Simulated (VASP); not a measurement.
# TiAl2 (Cmmm) in VASP: a series of runs

The runs below take TiAl2 through single point, relaxation of cell and atoms, with PBE.

Everything below comes from runs of VASP 6.6.1. Logs are shortened: lines on timing, memory, paths and dates and some standing lists are left out, and cuts for length are marked.

**1. The crystal as given**

Symmetry: Cmmm, No. 65, orthorhombic system. Conventional cell: a = 3.959 Å, b = 12.094 Å, c = 4.032 Å, α = 90.00°, β = 90.00°, γ = 90.00°. Ti (site symmetry m2m) is surrounded by 10 Al at 2.68 to 2.92 Å. Around Al (site symmetry mmm) lie 4 Ti at 2.68 Å and 8 Al at 2.83 to 2.93 Å. Al (site symmetry m2m) is surrounded by 6 Al at 2.67 to 2.93 Å and 6 Ti at 2.84 to 2.92 Å. Al (site symmetry mmm) has 4 Ti at 2.70 Å and 8 Al at 2.83 to 2.91 Å as nearest neighbours.

**2. Single point, PBE**

Contents of INCAR:

```
PREC = Accurate ; ENCUT = 520
EDIFF = 1E-6 ; ISMEAR = 0
SIGMA = 0.1 ; LREAL = F
LASPH = T ; NELM = 100
ALGO = Normal ; ISIF = 2
LWAVE = F ; LCHARG = F
GGA = PE ; NBANDS = 27
```

Contents of KPOINTS:

```
regular mesh
0
Gamma
  6 6 4
```

Contents of POSCAR:

```
TiAl2
1.0
    1.9795500000     -6.0472000000      0.0000000000
    1.9795500000      6.0472000000      0.0000000000
    0.0000000000      0.0000000000      4.0315000000
Ti Al
2 4
Direct
    0.6490000000      0.3510000000      0.0000000000
    0.3510000000      0.6490000000      0.0000000000
    0.0000000000      0.0000000000      0.0000000000
    0.8240000000      0.1760000000      0.5000000000
    0.1760000000      0.8240000000      0.5000000000
    0.5000000000      0.5000000000      0.5000000000
```

Potentials or basis: VASP PAW PBE potentials, release 64 (Ti_sv, Al).

Launch:

```bash
> cat potpaw_PBE.64/Ti_sv/POTCAR potpaw_PBE.64/Al/POTCAR > POTCAR
> mpirun -np 1 vasp_std > vasp.out
```

OUTCAR:

```text
PREC = Accurate
   ENCUT = 520
   EDIFF = 1E-6
   ISMEAR = 0
   LREAL = F
   LASPH = T
   NELM = 100
   ISIF = 2
   GGA = PE

 ion  position               nearest neighbor table
   1  0.649  0.351  0.000-   3 2.68   3 2.68   6 2.70   6 2.70   5 2.84   5 2.84   5 2.84   5 2.84
                             4 2.92   4 2.92
   2  0.351  0.649  0.000-   3 2.68   3 2.68   6 2.70   6 2.70   4 2.84   4 2.84   4 2.84   4 2.84
                             5 2.92   5 2.92
   3  0.000  0.000  0.000-   1 2.68   2 2.68   1 2.68   2 2.68   6 2.83   6 2.83   6 2.83   6 2.83
                             4 2.93   4 2.93   5 2.93   5 2.93
   4  0.824  0.176  0.500-   5 2.67   5 2.67   2 2.84   2 2.84   2 2.84   2 2.84   6 2.91   6 2.91
                             1 2.92   1 2.92   3 2.93   3 2.93
   5  0.176  0.824  0.500-   4 2.67   4 2.67   1 2.84   1 2.84   1 2.84   1 2.84   6 2.91   6 2.91
                             2 2.92   2 2.92   3 2.93   3 2.93
   6  0.500  0.500  0.500-   1 2.70   2 2.70   1 2.70   2 2.70   3 2.83   3 2.83   3 2.83   3 2.83
                             5 2.91   4 2.91   5 2.91   4 2.91

  LATTYP: Found a base centered orthorhombic cell.
 ALAT       =     3.9591000000
 B/A-ratio  =     3.0548356950
 C/A-ratio  =     1.0182869844

  Lattice vectors:

 A1 = (   1.9795500000,  -6.0472000000,   0.0000000000)
 A2 = (   1.9795500000,   6.0472000000,   0.0000000000)
 A3 = (   0.0000000000,   0.0000000000,   4.0315000000)

Analysis of symmetry for initial positions (statically):
=====================================================================
 Subroutine PRICEL returns:
 Original cell was already a primitive cell.

 Routine SETGRP: Setting up the symmetry group for a
 base centered orthorhombic supercell.

 Subroutine GETGRP returns: Found  8 space group operations
 (whereof  8 operations were pure point group operations)
 out of a pool of  8 trial point group operations.

The static configuration has the point symmetry D_2h.

Analysis of symmetry for dynamics (positions and initial velocities):
=====================================================================
 Subroutine PRICEL returns:
 Original cell was already a primitive cell.

 Routine SETGRP: Setting up the symmetry group for a
 base centered orthorhombic supercell.

 Subroutine GETGRP returns: Found  8 space group operations
 (whereof  8 operations were pure point group operations)
 out of a pool of  8 trial point group operations.

The dynamic configuration has the point symmetry D_2h.

 Subroutine INISYM returns: Found  8 space group operations
 (whereof  8 operations are pure point group operations),
 and found     1 'primitive' translations

----------------------------------------------------------------------------------------

                                     Primitive cell

  volume of cell :      96.5200

  direct lattice vectors                    reciprocal lattice vectors
     1.979550000 -6.047200000  0.000000000     0.252582658 -0.082682895  0.000000000
     1.979550000  6.047200000  0.000000000     0.252582658  0.082682895  0.000000000
     0.000000000  0.000000000  4.031500000     0.000000000  0.000000000  0.248046633

  length of vectors
     6.362958906  6.362958906  4.031500000     0.265771443  0.265771443  0.248046633

  position of ions in fractional coordinates (direct lattice)
     0.649000000  0.351000000  0.000000000
     0.351000000  0.649000000  0.000000000
     0.000000000  0.000000000  0.000000000
     0.824000000  0.176000000  0.500000000
     0.176000000  0.824000000  0.500000000
     0.500000000  0.500000000  0.500000000

  ion indices of the primitive-cell ions
   primitive index   ion index
                 1           1
                 2           2
                 3           3
                 4           4
                 5           5
                 6           6

----------------------------------------------------------------------------------------

 KPOINTS: regular mesh

Automatic generation of k-mesh.
 Grid dimensions read from file:
 generate k-points for:    6    6    4

 Generating k-lattice:

  Cartesian coordinates                     Fractional coordinates (reciprocal lattice)
     0.042097110 -0.013780482  0.000000000     0.166666667 -0.000000000  0.000000000
     0.042097110  0.013780482  0.000000000    -0.000000000  0.166666667  0.000000000
     0.000000000  0.000000000  0.062011658     0.000000000  0.000000000  0.250000000

  Length of vectors
     0.044295241  0.044295241  0.062011658

  Shift w.r.t. Gamma in fractional coordinates (k-lattice)
     0.000000000  0.000000000  0.000000000

 Subroutine IBZKPT returns following result:
 ===========================================

 Found     39 irreducible k-points:

 Following reciprocal coordinates:
            Coordinates               Weight
  0.000000  0.000000  0.000000      1.000000
  0.166667  0.000000  0.000000      4.000000
  0.333333  0.000000  0.000000      4.000000
  0.500000 -0.000000  0.000000      2.000000
  0.166667  0.166667  0.000000      2.000000
  0.333333  0.166667  0.000000      4.000000
[... 16 lines left out ...]
  0.333333  0.333333  0.250000      4.000000
  0.500000  0.333333  0.250000      8.000000
 [... further k-points ...]
   k-points           NKPTS =     39   k-points in BZ     NKDIM =     39   number of bands    NBANDS=     27
   number of dos      NEDOS =    301   number of ions     NIONS =      6
   total plane-waves  NPLWV =  69120
   dimension x,y,z NGX =    48 NGY =   48 NGZ =   30
   dimension x,y,z NGXF=    96 NGYF=   96 NGZF=   60
   ions per type =               2   4
   NGX,Y,Z   is equivalent  to a cutoff of  12.54, 12.54, 12.37 a.u.
   NGXF,Y,Z  is equivalent  to a cutoff of  25.08, 25.08, 24.74 a.u.
 SYSTEM =  unknown system
   PREC   = accura    normal or accurate (medium, high low for compatibility)
   ISTART =      0    job   : 0-new  1-cont  2-samecut
   ICHARG =      2    charge: 1-file 2-atom 10-const
   ISPIN  =      1    spin polarized calculation?
   LNONCOLLINEAR =      F non collinear calculations
   LSORBIT =      F    spin-orbit coupling
   LASPH  =      T    aspherical Exc in radial PAW
   ENCUT  =  520.0 eV  38.22 Ry    6.18 a.u.  11.83 11.83  7.50*2*pi/ulx,y,z
   NELM   =    100;   NELMIN=  2; NELMDL= -5     # of ELM steps
   EDIFF  = 0.1E-05   stopping-criterion for ELM
   LREAL  =      F    real-space projection
   EDIFFG = 0.1E-04   stopping-criterion for IOM
   NSW    =      0    number of steps for IOM
   IBRION =     -1    ionic relax: 0-MD 1-quasi-New 2-CG
   NFREE  =      0    steps in history (QN), initial steepest desc. (CG)
   ISIF   =      2    stress and relaxation
   ISYM   =      2    0-nonsym 1-usesym 2-fastsym
   POTIM  = 0.5000    time-step for ionic-motion
   TEBEG  =    0.0;   TEEND  =   0.0 temperature during run
   PSTRESS=    0.0 pullay stress
   NELECT =      36.0000    total number of electrons
   NUPDOWN=      -1.0000    fix difference up-down
   EMIN   =  10.00;   EMAX   =-10.00  energy-range for DOS
   EFERMI =   0.00;   METHOD = LEGACY
   ISMEAR =     0;   SIGMA  =   0.10  broadening in eV -4-tet -1-fermi 0-gaus
   EFERMI_NEDOS =   21; number of points for ismear=-14 and -15
   IALGO  =     38    algorithm
   IMIX   =      4    mixing-type and parameters
     AMIX     =   0.40;   BMIX     =  1.00
     AMIX_MAG =   1.60;   BMIX_MAG =  1.00
  volume/ion in A,a.u.               =      16.09       108.56
  Fermi-wavevector in a.u.,A,eV,Ry     =   1.178428  2.226907 18.894320  1.388693
  Thomas-Fermi vector in A             =   2.314757
   LORBIT       =      0    0 simple, 1 ext, 2 COOP (PROOUT), +10 PAW based schemes
   GGA     = PE    functional components
   LHFCALC =     F    Hartree Fock is set to
   AEXX    =    0.0000 exact exchange contribution
   IVDW    =     0    specifies the selected vdW correction
   LEPSILON=     F    determine dielectric tensor
   LRPA    =     F    only Hartree local field effects (RPA)
 non-spin polarized calculation
 Gauss-broadening in eV      SIGMA  =   0.10
  energy-cutoff  :      520.00
  volume of cell :       96.52
 maximum number of plane-waves:      2638
   NGX = 23   NGY = 23   NGZ = 15

 number of electron      36.0000003 magnetization

 Free energy of the ion-electron system (eV)
  ---------------------------------------------------
  ext. energy  EPLUGINS =         0.00000000
  ---------------------------------------------------
  free energy    TOTEN  =       -33.11716325 eV

  energy without entropy =      -33.10064971  energy(sigma->0) =      -33.10890648

 E-fermi :   8.3577     XC(G=0): -10.8020

 val. band max:        8.3138961655   @ k =  -0.3333   0.3333   0.2500
 cond. band min:       8.3632463068   @ k =  -0.3333   0.1667   0.5000
 fundamental gap:      0.0493501412
 Fermi energy:         8.3576600224

 k-point     1 :       0.0000    0.0000    0.0000
  band No.  band energies     occupation
      1     -48.3913      2.00000
      2     -48.3743      2.00000
      3     -24.7401      2.00000
      4     -24.7190      2.00000
      5     -24.6838      2.00000
      6     -24.6786      2.00000
[... 19 lines left out ...]
     26      11.9721      0.00000
     27      12.0290      0.00000

 k-point     2 :       0.1667    0.0000    0.0000
  band No.  band energies     occupation
      1     -48.3900      2.00000
      2     -48.3752      2.00000
      3     -24.7383      2.00000
      4     -24.7200      2.00000
      5     -24.6858      2.00000
      6     -24.6833      2.00000
[... 19 lines left out ...]
     26      12.2821      0.00000
     27      13.0943      0.00000

 k-point     3 :       0.3333    0.0000    0.0000
  band No.  band energies     occupation
      1     -48.3865      2.00000
      2     -48.3779      2.00000
      3     -24.7338      2.00000
      4     -24.7231      2.00000
      5     -24.6952      2.00000
      6     -24.6905      2.00000
[... 594 lines left out ...]
      1     -48.3851      2.00000
      2     -48.3788      2.00000
      3     -24.7394      2.00000
      4     -24.7323      2.00000
      5     -24.6979      2.00000
      6     -24.6808      2.00000
[... 19 lines left out ...]
     26      11.4467      0.00000
     27      11.5092      0.00000

 k-point    24 :       0.5000    0.3333    0.2500
  band No.  band energies     occupation
      1     -48.3884      2.00000
      2     -48.3762      2.00000
      3     -24.7441      2.00000
      4     -24.7293      2.00000
      5     -24.6866      2.00000
      6     -24.6664      2.00000
[... 19 lines left out ...]
     26      11.9661      0.00000
     27      12.2396      0.00000

 [... further k-points ...]
[... 5 lines left out ...]
  --------------------------------------------------------------------------------------
  -------------------------------------------------------------------------------------
  Total       -0.1400780      0.9053186     -0.8301914     -0.0000000      0.0000000      0.0000000
  in kB       -2.3252148     15.0277700    -13.7807019     -0.0000000      0.0000000      0.0000000
  external PRESSURE =      -0.3593822 kB  Pullay stress =       0.0000000 kB

 VOLUME and BASIS-vectors are now :
 -----------------------------------------------------------------------------
  energy-cutoff  :      520.00
  volume of cell :       96.52
      direct lattice vectors                 reciprocal lattice vectors
     1.979550000 -6.047200000  0.000000000     0.252582658 -0.082682895  0.000000000
     1.979550000  6.047200000  0.000000000     0.252582658  0.082682895  0.000000000
     0.000000000  0.000000000  4.031500000     0.000000000  0.000000000  0.248046633

 POSITION                                       TOTAL-FORCE (eV/Angst)
 -----------------------------------------------------------------------------------
      1.97955     -1.80207      0.00000         0.000000     -0.970245     -0.000000
      1.97955      1.80207      0.00000         0.000000      0.970245      0.000000
      0.00000      0.00000      0.00000         0.000000     -0.000000      0.000000
      1.97955     -3.91859      2.01575         0.000000     -0.186092      0.000000
      1.97955      3.91859      2.01575         0.000000      0.186092      0.000000
      1.97955      0.00000      2.01575         0.000000     -0.000000      0.000000
 -----------------------------------------------------------------------------------
    total drift:                                0.000000     -0.000000      0.000000

  FREE ENERGIE OF THE ION-ELECTRON SYSTEM (eV)
  ---------------------------------------------------
  free  energy   TOTEN  =       -33.1171632470 eV

  energy  without entropy=      -33.1006497136  energy(sigma->0) =      -33.10890648
```

Wall time 1.7 min (1 thread of Intel Xeon Platinum 8488C (Sapphire Rapids), shared host); peak memory 0.28 GiB.

What came out:

| Quantity | Value |
| --- | --- |
| Free energy | -33.1172 eV |
| Pressure | 0.0 GPa |
| Largest force | 0.970 eV/Å |
| Band gap on the k mesh | none (metal or under the smearing width) |

Forces on the atoms (eV/Å):
```
Ti   0.000 -0.970  0.000
Ti   0.000  0.970  0.000
Al   0.000  0.000  0.000
Al   0.000 -0.186  0.000
Al   0.000  0.186  0.000
Al   0.000  0.000  0.000
```

Stress tensor (GPa, compression positive):
```
-0.23  0.00  0.00
 0.00  1.50  0.00
 0.00  0.00 -1.38
```

Levels at points of the mesh, in eV from the Fermi level:
```tsv
k point	band 15	band 16	band 17	band 18	band 19	band 20	band 21	band 22
(0.00, 0.00, 0.00)	-1.65	-0.75	-0.65	-0.56	0.46	0.71	0.86	0.93
(0.50, 0.00, 0.00)	-1.61	-1.22	-0.98	-0.41	0.78	1.25	1.36	1.50
(0.50, 0.50, 0.00)	-1.79	-1.26	-0.72	-0.59	0.27	1.08	1.25	1.32
(0.00, 0.00, 0.50)	-1.46	-0.92	-0.43	0.20	0.20	0.98	1.10	1.31
(0.50, 0.00, 0.50)	-2.35	-1.80	-1.26	-1.23	-0.48	1.17	1.24	1.31
(0.50, 0.50, 0.50)	-1.92	-0.91	0.02	0.36	0.74	1.18	1.30	1.61
```

Caveat: the k mesh is coarse (spacing up to 0.39 Å⁻¹), so the values aren't converged.

(Continued in part 2 of 3.)
